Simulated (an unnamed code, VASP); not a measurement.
**Two plane-wave programs on Li**

Contents of INCAR:

```
ALGO = Normal
EDIFF = 1E-8
ENCUT = 520
GGA = PE
ISIF = 2
ISMEAR = -1
LASPH = T
LCHARG = F
LEFG = T
LREAL = F
LWAVE = F
NBANDS = 8
NELM = 60
PREC = Accurate
SIGMA = 0.08
```

File KPOINTS:

```
k-points
0
Gamma
  15 15 15
```

File POSCAR:

```
Li
1.0
   -1.7203332519      1.7203332519      1.7203332519
    1.7203332519     -1.7203332519      1.7203332519
    1.7203332519      1.7203332519     -1.7203332519
Li
1
Direct
    0.0000000000      0.0000000000      0.0000000000
```

Input for the unnamed code:

```yaml
crystal:
  lattice:
    - [-1.7203332519, 1.7203332519, 1.7203332519]
    - [1.7203332519, -1.7203332519, 1.7203332519]
    - [1.7203332519, 1.7203332519, -1.7203332519]
  atoms:
    - { symbol: Li, position: [0.0, 0.0, 0.0] }
kpoints:
  mp_grid: { grid: [15, 15, 15] }
scf:
  occupations: { method: fermi_dirac, width: 0.08 }
hamiltonian:
  xc: pbe
  pseudopotentials: { kind: paw }
output:
  forces: true
  stress: true
  eigenvalues: true
  efg: { contact_densities: true }
```

Change from the starting cell: volume scaled by 0.95, PAW files.

Alike in both runs: task electric field gradients; functional PBE; k mesh 15 × 15 × 15; occupations fermi-dirac, width 0.08 eV; no spin polarisation.

```csv
,VASP,unnamed code
version,VASP 6.6.1,unnamed code
potentials or method,"VASP PAW PBE potentials, release 64 (Li_sv)","PAW with the unnamed code's default frozen-core files, scalar-relativistic"
plane-wave cutoff (eV),520,420
valence electrons in the cell,3,3
```

```tsv
	VASP	unnamed code	unnamed code less VASP
Vzz of the field gradient on the site that differs most (V/Å²)	0.0	0.0	-0.01
```

With one functional, cell and mesh, what is left measures potentials, basis and numerics.

Cost of the runs:

|  | unnamed code | VASP |
| --- | --- | --- |
| wall time | 0.99 s | not given |
| run on | 1 thread | 1 core |
| processor | Intel Xeon Platinum 8488C (Sapphire Rapids) | Intel Xeon Platinum 8488C (Sapphire Rapids) |
| launch command | `dft run input.yaml --threads 1 --pin off --max-ram 3072MiB --backend cpu --events-out ev --progress --plain --runs-dir out` | `mpirun -np 1 vasp_std > vasp.out` |

Each run was timed once on a shared host, so it is rough. A run may also have computed things that aren't shown. The unnamed code was a development build. These times show the scale of the cost.
